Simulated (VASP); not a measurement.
# CdO (Monteponite) (Fm-3m) in VASP: notebook

The runs below take CdO (Monteponite) through band structure, with PBEsol, RPBE, revPBE.

Program: VASP 6.6.1. These are calculated values, not measurements. Logs are shortened: lines on timing, memory, paths and dates and some standing lists are left out, and cuts for length are marked.

## Step 1: The crystal as given

It takes space group Fm-3m (No. 225, cubic). Conventional cell: a = 4.699 Å, b = 4.699 Å, c = 4.699 Å, α = 90.00°, β = 90.00°, γ = 90.00°. Cd (site symmetry m-3m) has 6 O at 2.35 Å as nearest neighbours. Around O (site symmetry m-3m) lie 6 Cd at 2.35 Å.

## Step 2: Band structure, PBEsol, spin-orbit coupling, no magnetisation

POSCAR reads:

```
CdO
1.0
    0.0000000000      2.3495000000      2.3495000000
    2.3495000000      0.0000000000      2.3495000000
    2.3495000000      2.3495000000      0.0000000000
Cd O
1 1
Direct
    0.0000000000      0.0000000000      0.0000000000
    0.5000000000      0.5000000000      0.5000000000
```

INCAR.step1 reads:

```
PREC = Accurate
ENCUT = 520
EDIFF = 1E-7
ISMEAR = -1
SIGMA = 0.05
LREAL = F
LASPH = T
NELM = 80
ALGO = Fast
ISIF = 2
LWAVE = F
LCHARG = T
MAGMOM = 0 0 0 0 0 0
LORBIT = 11
LSORBIT = T
GGA_COMPAT = F
GGA = PS
NBANDS = 30
```

KPOINTS.step1 reads:

```
regular mesh
0
Gamma
  7 7 7
```

INCAR.step2 reads:

```
PREC = Accurate
ENCUT = 520
EDIFF = 1E-7
ISMEAR = 0
SIGMA = 0.05
LREAL = F
LASPH = T
NELM = 80
ALGO = Fast
ISIF = 2
LWAVE = F
LCHARG = F
MAGMOM = 0 0 0 0 0 0
LORBIT = 11
LSORBIT = T
GGA_COMPAT = F
GGA = PS
NBANDS = 30
ICHARG = 11
```

KPOINTS.step2 reads:

```
path GXWKGLUWLK,UX
20
line-mode
reciprocal
 0.0000000000  0.0000000000  0.0000000000  G
 0.5000000000  0.0000000000  0.5000000000  X

 0.5000000000  0.0000000000  0.5000000000  X
 0.5000000000  0.2500000000  0.7500000000  W

 0.5000000000  0.2500000000  0.7500000000  W
 0.3750000000  0.3750000000  0.7500000000  K

 0.3750000000  0.3750000000  0.7500000000  K
 0.0000000000  0.0000000000  0.0000000000  G

 0.0000000000  0.0000000000  0.0000000000  G
 0.5000000000  0.5000000000  0.5000000000  L

 0.5000000000  0.5000000000  0.5000000000  L
 0.6250000000  0.2500000000  0.6250000000  U

 0.6250000000  0.2500000000  0.6250000000  U
 0.5000000000  0.2500000000  0.7500000000  W

 0.5000000000  0.2500000000  0.7500000000  W
 0.5000000000  0.5000000000  0.5000000000  L

 0.5000000000  0.5000000000  0.5000000000  L
 0.3750000000  0.3750000000  0.7500000000  K

 0.6250000000  0.2500000000  0.6250000000  U
 0.5000000000  0.0000000000  0.5000000000  X
```

Potentials or basis: VASP PAW PBE potentials, release 64 (Cd, O).

Run with:

```bash
$ cat potpaw_PBE.64/Cd/POTCAR potpaw_PBE.64/O/POTCAR > POTCAR
$ cp INCAR.step1 INCAR
$ cp KPOINTS.step1 KPOINTS
$ mpirun -np 1 vasp_ncl > vasp.out
$ cp INCAR.step2 INCAR
$ cp KPOINTS.step2 KPOINTS
$ mpirun -np 1 vasp_ncl > vasp.out
```

OUTCAR:

```text
PREC = Accurate
   ENCUT = 520
   EDIFF = 1E-7
   ISMEAR = 0
   LREAL = F
   LASPH = T
   NELM = 80
   ISIF = 2
   LORBIT = 11
   LSORBIT = T
   GGA = PS
   ICHARG = 11

 ion  position               nearest neighbor table
   1  0.000  0.000  0.000-   2 2.35   2 2.35   2 2.35   2 2.35   2 2.35   2 2.35
   2  0.500  0.500  0.500-   1 2.35   1 2.35   1 2.35   1 2.35   1 2.35   1 2.35

  LATTYP: Found a face centered cubic cell.
 ALAT       =     4.6990000000

  Lattice vectors:

 A1 = (   0.0000000000,   2.3495000000,   2.3495000000)
 A2 = (   2.3495000000,   0.0000000000,   2.3495000000)
 A3 = (   2.3495000000,   2.3495000000,   0.0000000000)

Analysis of symmetry for initial positions (statically):
=====================================================================
 Subroutine PRICEL returns:
 Original cell was already a primitive cell.

 Routine SETGRP: Setting up the symmetry group for a
 face centered cubic supercell.

 Subroutine GETGRP returns: Found 48 space group operations
 (whereof 48 operations were pure point group operations)
 out of a pool of 48 trial point group operations.

The static configuration has the point symmetry O_h .

Analysis of symmetry for dynamics (positions and initial velocities):
=====================================================================
 Subroutine PRICEL returns:
 Original cell was already a primitive cell.

 Routine SETGRP: Setting up the symmetry group for a
 face centered cubic supercell.

 Subroutine GETGRP returns: Found 48 space group operations
 (whereof 48 operations were pure point group operations)
 out of a pool of 48 trial point group operations.

The dynamic configuration has the point symmetry O_h .

Analysis of structural, dynamic, and magnetic symmetry:
=====================================================================
 Subroutine PRICEL returns:
 Original cell was already a primitive cell.

 Routine SETGRP: Setting up the symmetry group for a
 face centered cubic supercell.

 Subroutine GETGRP returns: Found 48 space group operations
 (whereof 48 operations were pure point group operations)
 out of a pool of 48 trial point group operations.

The overall configuration has the point symmetry O_h .

 Subroutine INISYM returns: Found 48 space group operations
 (whereof 48 operations are pure point group operations),
 and found     1 'primitive' translations

----------------------------------------------------------------------------------------

                                     Primitive cell

  volume of cell :      25.9392

  direct lattice vectors                    reciprocal lattice vectors
     0.000000000  2.349500000  2.349500000    -0.212811236  0.212811236  0.212811236
     2.349500000  0.000000000  2.349500000     0.212811236 -0.212811236  0.212811236
     2.349500000  2.349500000  0.000000000     0.212811236  0.212811236 -0.212811236

  length of vectors
     3.322694765  3.322694765  3.322694765     0.368599874  0.368599874  0.368599874

  position of ions in fractional coordinates (direct lattice)
     0.000000000  0.000000000  0.000000000
     0.500000000  0.500000000  0.500000000

  ion indices of the primitive-cell ions
   primitive index   ion index
                 1           1
                 2           2

----------------------------------------------------------------------------------------

 KPOINTS: path GXWKGLUWLK,UX

Interpolating k-points between supplied coordinates.

 Line segments in fractional coordinates (reciprocal lattice):
[... 68 lines left out ...]
   PSTRESS=    0.0 pullay stress
   NELECT =      18.0000    total number of electrons
   NUPDOWN=      -1.0000    fix difference up-down
   EMIN   =  10.00;   EMAX   =-10.00  energy-range for DOS
   EFERMI =   0.00;   METHOD = LEGACY
   ISMEAR =     0;   SIGMA  =   0.05  broadening in eV -4-tet -1-fermi 0-gaus
   EFERMI_NEDOS =   21; number of points for ismear=-14 and -15
   IALGO  =     68    algorithm
   IMIX   =      4    mixing-type and parameters
     AMIX     =   0.40;   BMIX     =  1.00
     AMIX_MAG =   1.60;   BMIX_MAG =  1.00
  volume/ion in A,a.u.               =      12.97        87.52
  Fermi-wavevector in a.u.,A,eV,Ry     =   1.449373  2.738918 28.581522  2.100683
  Thomas-Fermi vector in A             =   2.567107
   LORBIT       =     11    0 simple, 1 ext, 2 COOP (PROOUT), +10 PAW based schemes
   GGA     = PS    functional components
   LHFCALC =     F    Hartree Fock is set to
   AEXX    =    0.0000 exact exchange contribution
   IVDW    =     0    specifies the selected vdW correction
   LEPSILON=     F    determine dielectric tensor
   LRPA    =     F    only Hartree local field effects (RPA)
 RMM-DIIS sequential band-by-band and
 Gauss-broadening in eV      SIGMA  =   0.05
  energy-cutoff  :      520.00
  volume of cell :       25.94
 maximum number of plane-waves:      1450
 NGX is ok and might be reduce to    28

 number of electron      18.0000002 magnetization      -0.0000000      0.0000000     -0.0000000

 Free energy of the ion-electron system (eV)
  ---------------------------------------------------
  ext. energy  EPLUGINS =         0.00000000
  ---------------------------------------------------
  free energy    TOTEN  =        -8.62353420 eV

  energy without entropy =       -8.62082736  energy(sigma->0) =       -8.62218078

 E-fermi :   1.8888     XC(G=0): -11.9643

 val. band max:        1.8884278856   @ k =   0.5066   0.4868   0.5066
 cond. band min:       1.8904637784   @ k =   0.4737   0.4737   0.4737
 fundamental gap:      0.0020358928
 Fermi energy:         1.8888362040

 k-point     1 :       0.0000    0.0000    0.0000
  band No.  band energies     occupation
      1     -15.4451      1.00000
      2     -15.4451      1.00000
      3      -5.0912      1.00000
      4      -5.0912      1.00000
      5      -5.0912      1.00000
      6      -5.0912      1.00000
[... 781 lines left out ...]
     29      24.9882      0.00000
     30      24.9883      0.00000

 [... further k-points ...]

------------------------ aborting loop because EDIFF is reached ----------------------------------------

  FORCE on cell =-STRESS in cart. coord.  units (eV):
  Direction    XX          YY          ZZ          XY          YZ          ZX
  --------------------------------------------------------------------------------------
  -------------------------------------------------------------------------------------
  Total       -1.0974133     -1.0974133     -1.0974133      0.0000000      0.0000000      0.0000000
  in kB      -67.7835718    -67.7835718    -67.7835718      0.0000000      0.0000000      0.0000000
  external PRESSURE =     -67.7835718 kB  Pullay stress =       0.0000000 kB

 VOLUME and BASIS-vectors are now :
 -----------------------------------------------------------------------------
  energy-cutoff  :      520.00
  volume of cell :       25.94
      direct lattice vectors                 reciprocal lattice vectors
     0.000000000  2.349500000  2.349500000    -0.212811236  0.212811236  0.212811236
     2.349500000  0.000000000  2.349500000     0.212811236 -0.212811236  0.212811236
     2.349500000  2.349500000  0.000000000     0.212811236  0.212811236 -0.212811236

 POSITION                                       TOTAL-FORCE (eV/Angst)
 -----------------------------------------------------------------------------------
      0.00000      0.00000      0.00000         0.000000      0.000000      0.000000
      2.34950      2.34950      2.34950        -0.000000     -0.000000     -0.000000
 -----------------------------------------------------------------------------------
    total drift:                                0.000000      0.000000      0.000000

  FREE ENERGIE OF THE ION-ELECTRON SYSTEM (eV)
  ---------------------------------------------------
  free  energy   TOTEN  =        -8.6235342045 eV

  energy  without entropy=       -8.6208273597  energy(sigma->0) =       -8.62218078

 Spin-Orbit-Coupling matrix elements

 Ion:    1  E_soc:     -0.0529990
 l=   1
     0.0000000    -0.0019342    -0.0019342
    -0.0019342     0.0000000    -0.0019342
    -0.0019342    -0.0019342     0.0000000
 l=   2
     0.0000000    -0.0013862     0.0000000    -0.0013862    -0.0055128
    -0.0013862     0.0000000    -0.0041346    -0.0013862    -0.0013782
     0.0000000    -0.0041346     0.0000000    -0.0041346     0.0000000
    -0.0013862    -0.0013862    -0.0041346     0.0000000    -0.0013782
    -0.0055128    -0.0013782     0.0000000    -0.0013782     0.0000000
 l=   3
     0.0000000     0.0000000     0.0000000     0.0000000     0.0000000     0.0000000     0.0000000
     0.0000000     0.0000000     0.0000000     0.0000000     0.0000000     0.0000000     0.0000000
     0.0000000     0.0000000     0.0000000     0.0000000     0.0000000     0.0000000     0.0000000
     0.0000000     0.0000000     0.0000000     0.0000000     0.0000000     0.0000000     0.0000000
     0.0000000     0.0000000     0.0000000     0.0000000     0.0000000     0.0000000     0.0000000
     0.0000000     0.0000000     0.0000000     0.0000000     0.0000000     0.0000000     0.0000000
     0.0000000     0.0000000     0.0000000     0.0000000     0.0000000     0.0000000     0.0000000

 Ion:    2  E_soc:     -0.0000630
 l=   1
     0.0000000    -0.0000105    -0.0000105
    -0.0000105     0.0000000    -0.0000105
    -0.0000105    -0.0000105     0.0000000
 l=   2
     0.0000000     0.0000000     0.0000000     0.0000000     0.0000000
     0.0000000     0.0000000     0.0000000     0.0000000     0.0000000
     0.0000000     0.0000000     0.0000000     0.0000000     0.0000000
     0.0000000     0.0000000     0.0000000     0.0000000     0.0000000
     0.0000000     0.0000000     0.0000000     0.0000000     0.0000000
 l=   3
     0.0000000     0.0000000     0.0000000     0.0000000     0.0000000     0.0000000     0.0000000
     0.0000000     0.0000000     0.0000000     0.0000000     0.0000000     0.0000000     0.0000000
     0.0000000     0.0000000     0.0000000     0.0000000     0.0000000     0.0000000     0.0000000
     0.0000000     0.0000000     0.0000000     0.0000000     0.0000000     0.0000000     0.0000000
     0.0000000     0.0000000     0.0000000     0.0000000     0.0000000     0.0000000     0.0000000
     0.0000000     0.0000000     0.0000000     0.0000000     0.0000000     0.0000000     0.0000000
     0.0000000     0.0000000     0.0000000     0.0000000     0.0000000     0.0000000     0.0000000

 total charge

# of ion       s       p       d       tot
------------------------------------------
    1        0.313   0.306   9.632  10.251
    2        1.576   3.297   0.000   4.874
--------------------------------------------------
tot          1.890   3.603   9.632  15.125

 magnetization (x)

# of ion       s       p       d       tot
------------------------------------------
    1       -0.000   0.000  -0.000  -0.000
    2        0.000  -0.000   0.000  -0.000
--------------------------------------------------
tot          0.000  -0.000  -0.000  -0.000

 magnetization (y)

# of ion       s       p       d       tot
------------------------------------------
    1        0.000   0.000  -0.000  -0.000
    2        0.000   0.000   0.000   0.000
--------------------------------------------------
tot          0.000   0.000  -0.000   0.000

 magnetization (z)

# of ion       s       p       d       tot
------------------------------------------
    1       -0.000   0.000   0.000   0.000
    2        0.000   0.000   0.000   0.000
--------------------------------------------------
tot          0.000   0.000   0.000   0.000
```

Run time: 9.9 min. Hardware: 1 thread of Intel Xeon Platinum 8175M at 2.50GHz (Skylake/Cascade Lake), shared host; peak memory 0.39 GiB.

Caveat: the log is that of the step along the path at fixed density, whose energy, stress, charges and moments have no meaning; the PAW data sets were made with another functional, which shifts forces and pressure a little.

(Continued in part 2 of 2.)
